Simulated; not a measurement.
## Property card for BaS2

The calculation used DFT PBE, scalar-relativistic, plane waves, PAW.

Plane waves to 420 eV, a k mesh through Γ of 8×8×4 on the computed 6-atom cell and Gaussian smearing (0.02 eV); no spin polarisation.

The structure is relaxed at this level of theory with its symmetry kept. Whether it is the stable form of this composition wasn't checked.

```
Ba S
1.0
     4.65664   -2.40397    0.00390
     4.65664    2.40397    0.00390
    -4.27307    0.00000    8.02565
Ba S
2 4
Direct
  0.86004 0.13996 0.25000
  0.13996 0.86004 0.75000
  0.80436 0.51709 0.02072
  0.48291 0.19564 0.47928
  0.19564 0.48291 0.97928
  0.51709 0.80436 0.52072
```

(1) Formation energy from the elements' standard states (uncorrected)?

(2) Kohn–Sham band gap?

(3) Löwdin character of the top 1 eV of the valence band?

(4) Löwdin character of the lowest 1 eV of the conduction band?

(5) Electron masses at the edge by Cartesian direction of the standard setting (m_e; degenerate bands sorted by energy; no spin-orbit coupling)?

(6) Hole masses at the edge by Cartesian direction of the standard setting (m_e; degenerate bands sorted by energy; no spin-orbit coupling)?

(7) Bulk modulus?

(8) Its pressure derivative?

(9) Bader charges (e)?

Spin-orbit coupling is left out, which matters for the bands of heavy elements.

## Answers

(1) -1.459 eV/atom.

(2) 1.55 eV, indirect from L2 to Y2.

(3) S 3p 92 %, unprojected 5 %.

(4) S 3p 73 %, S 3s 11 %, unprojected 13 %.

(5) x: 0.21; y: 0.55; z: 4.2.

(6) x: 0.73; y: 2.6; z: 6.4.

(7) 34 GPa.

(8) 4.6.

(9) Ba (2 in the cell) 1.46, S (4 in the cell) -0.73.

Cost: 11 runs of about 18 core-minutes in all, on Arm Neoverse V1 (shared hosts).